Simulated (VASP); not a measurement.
**NbH2: single point with PBE+D3(BJ)**

NbH2:

```
Nb H
1.0
     0.00000    2.28456    2.28456
     2.28456    0.00000    2.28456
     2.28456    2.28456    0.00000
Nb H
1 2
Direct
  0.00000 0.00000 0.00000
  0.25000 0.25000 0.25000
  0.75000 0.75000 0.75000
```

The cell comes from a database or a generator and needn't be the stable form of this composition.

```yaml
Program: VASP 6.6.1
Task: single point
Functional: PBE
Dispersion: D3(BJ)
Potentials_or_basis: VASP PAW PBE potentials, release 64 (Nb_sv, H)
Cutoff: 520 eV
k_mesh: 6 × 6 × 6
Occupations: gaussian, width 0.1 eV
Spin: no spin polarisation
```

```yaml
Pressure: -8.1 GPa
Band_gap_on_the_k_mesh: none (metal or under the smearing width)
Dispersion_energy_per_atom: -0.303 eV
```

Levels at points of the mesh, in eV from the Fermi level:
```
           k point  band 6  band 7  band 8  band 9  band 10  band 11
(0.00, 0.00, 0.00)   -1.09   -1.09   -1.09   -0.97     1.49     1.49
(0.50, 0.00, 0.00)   -4.75   -0.95   -0.95    2.85     2.85     5.32
(0.50, 0.50, 0.00)   -4.83   -4.06    3.01    3.08     3.08     7.35
```

Run time: 4.3 s on 1 thread of Intel(R) Xeon(R) 6975P-C (Granite Rapids), on a shared host, peak memory 0.15 GiB.

Caveat: the k mesh is coarse (spacing up to 0.40 Å⁻¹), so the values aren't converged; pairwise dispersion overbinds metals, which lowers pressure and volume.
